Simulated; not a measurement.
Write the native input for the program that does the following.

```
Task                : density of states
Functional          : PBEsol
Potentials or basis : all-electron LAPW, scalar-relativistic
Cutoff              : 232 eV (chosen from the basis error)
Basis error allowed : 0.002 eV/atom
k mesh              : 6 × 6 × 7
Occupations         : fermi-dirac, width 0.05 eV
Spin                : no spin polarisation
Hubbard terms       : La f U = 6 eV
```

The system is LaN.

```
La N
1.0
     4.45848    0.00000    0.00000
     0.00000    4.45848    0.00000
     0.00000    0.00000    3.75611
La N
2 2
Direct
  0.00000 0.50000 0.73851
  0.50000 0.00000 0.26149
  0.00000 0.00000 0.00000
  0.50000 0.50000 0.00000
```

The cell comes from a database or a generator and needn't be the stable form of this composition.

These files were run (other wordings do the same):

input.yaml

```yaml
crystal:
  lattice:
    - [4.458485, 0.0, 0.0]
    - [0.0, 4.458485, 0.0]
    - [0.0, 0.0, 3.756109]
  atoms:
    - { symbol: La, position: [0.0, 0.5, 0.73851] }
    - { symbol: La, position: [0.5, 0.0, 0.26149] }
    - { symbol: "N", position: [0.0, 0.0, 0.0] }
    - { symbol: "N", position: [0.5, 0.5, 0.0] }
kpoints:
  mp_grid: { grid: [6, 6, 7] }
scf:
  occupations: { method: fermi_dirac, width: 0.05 }
hamiltonian:
  xc: pbesol
  pseudopotentials: { kind: all_electron, lapw: { basis_error: 0.002 } }
  hubbard:
    sites: [{ species: La, l: f, u_eff: 6 }]
    double_counting: fll
    projectors: ortho-atomic
output:
  forces: true
  stress: true
  eigenvalues: true
  dos: { projected: false, de: 0.1, e_range: [-20, 10] }
  hubbard: {}
```

Potentials or basis: all-electron LAPW, scalar-relativistic.

Run with:

```sh
$ dft run input.yaml --threads 4 --pin off --max-ram 12288MiB --backend cpu --events-out ev --progress --plain --runs-dir out
```

It gave:

| Property | Result |
| --- | --- |
| Pressure | -0.8 GPa |
| Largest force | 0.049 eV/Å |
| Band gap on the k mesh | 1.31 eV, indirect (least direct gap 1.52 eV) |

Caveat: U is the effective U less J, on atomic orbitals that reach past the spheres; spin-orbit coupling is left out, which moves the levels of the heavy elements; an odd mesh through Γ misses points on the zone boundary, where band edges often lie; the density of states is complete only up to the lowest level of the last band computed.

Run time: 13 s on 4 threads of Intel(R) Xeon(R) Platinum 8259CL CPU @ 2.50GHz (Skylake/Cascade Lake), with other jobs on the host, peak memory 0.56 GiB.
